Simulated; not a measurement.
CoSi2:

```
Co Si
1.0
     0.00000    2.67800    2.67800
     2.67800    0.00000    2.67800
     2.67800    2.67800    0.00000
Co Si
1 2
Cartesian
  0.0000 0.0000 0.0000
  4.0170 4.0170 4.0170
  1.3390 1.3390 1.3390
```

Base run:

| Quantity | Value |
| --- | --- |
| Program | unnamed code |
| Functional | PBE |
| Potentials or basis | built-in PAW |
| Cutoff | 420 eV (not typed: the program's choice for these potentials) |
| k mesh | 7 × 7 × 7 |
| Occupations | fermi-dirac, width 0.05 eV |
| Spin | collinear spin, ferromagnetic start |
| Starting moments | [0.5, 0.0, 0.0] μB |
| Fixed moment | 0.5 μB |

Its results: pressure 1.2 GPa; site moments Co +0.28; Si +0.04 μB.

Problem. After a change of settings the same cell gave: pressure 36.0 GPa; site moments Co +2.15; Si +0.38 μB. Which change was it?
A. fixed moment from 0.5 μB to 1 μB; moments at the start from [0.5, 0.0, 0.0] to [1.0, 0.0, 0.0]
B. fixed moment from 0.5 μB to 3 μB; moments at the start from [0.5, 0.0, 0.0] to [3.0, 0.0, 0.0]
C. fixed moment from 0.5 μB to 1.5 μB; moments at the start from [0.5, 0.0, 0.0] to [1.5, 0.0, 0.0]
D. fixed moment from 0.5 μB to 4 μB; moments at the start from [0.5, 0.0, 0.0] to [4.0, 0.0, 0.0]

Solution. D.

Caveats: the total moment is fixed, so each spin has its own Fermi level; the thresholds are loose for stress; the pressure on the cell as given is tens of GPa (some runs).

Cost: 7 timed runs behind this (PBE single point; inputs of 3 atoms) took 1.2 to 1.9 s of wall time each (median 1.4 s), on 2 threads of Intel Xeon Platinum 8375C (Ice Lake). Launch command: `dft run input.yaml --threads 2 --pin off --max-ram 5632MiB --backend cpu --events-out ev --progress --plain --runs-dir out`. The hosts were shared, and the program was a development build.
